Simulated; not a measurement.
# Al$_{3}$GaN$_{4}$ under strain

Computed with DFT PBEsol, scalar-relativistic, plane waves, PAW. (420 eV cutoff, 6×6×6 k-mesh, Gaussian smearing of 0.02 eV, no spin polarisation)

Reference structure (relaxed):

```xyz
8
Lattice="4.4070 0.0000 0.0000 0.0000 4.4070 0.0000 0.0000 0.0000 4.4070" Properties=species:S:1:pos:R:3 pbc="T T T"
Al    2.2035    2.2035    0.0000
Al    2.2035    0.0000    2.2035
Al    0.0000    2.2035    2.2035
Ga    0.0000    0.0000    0.0000
N     3.2819    3.2819    1.1251
N     3.2819    1.1251    3.2819
N     1.1251    3.2819    3.2819
N     1.1251    1.1251    1.1251
```

Deformation: all cell vectors scaled alike, the atoms relaxed, all within the symmetry that the strain leaves. Energies are extrapolated to zero smearing. Gaps are Kohn–Sham gaps over the whole zone.

```
strain (%)  ΔE (meV/atom) a (Å) b (Å) c (Å) gap (eV)
      -3.0           58.7  4.275  4.275  4.275      3.38
      -1.5           14.0  4.341  4.341  4.341      3.35
      +0.0            0.0  4.407  4.407  4.407      3.32
      +1.5           12.7  4.473  4.473  4.473      3.06
      +3.0           48.7  4.539  4.539  4.539      2.72
```

What stiffness (1/V) d²E/dε² at zero strain does a cubic fit over all points give?

A cubic fit gives (1/V) d²E/dε² = 1788 GPa at zero strain (nine times the bulk modulus at fixed shape).

How fast does the gap move with strain on either side?

-20 meV per percent on the compressed side and -170 meV per percent on the stretched side; it is indirect at -1.5 %, indirect at zero and indirect at +1.5 %.

Cost: 5 runs of about 0.89 core-minutes in all, on Arm Neoverse V1 (shared hosts).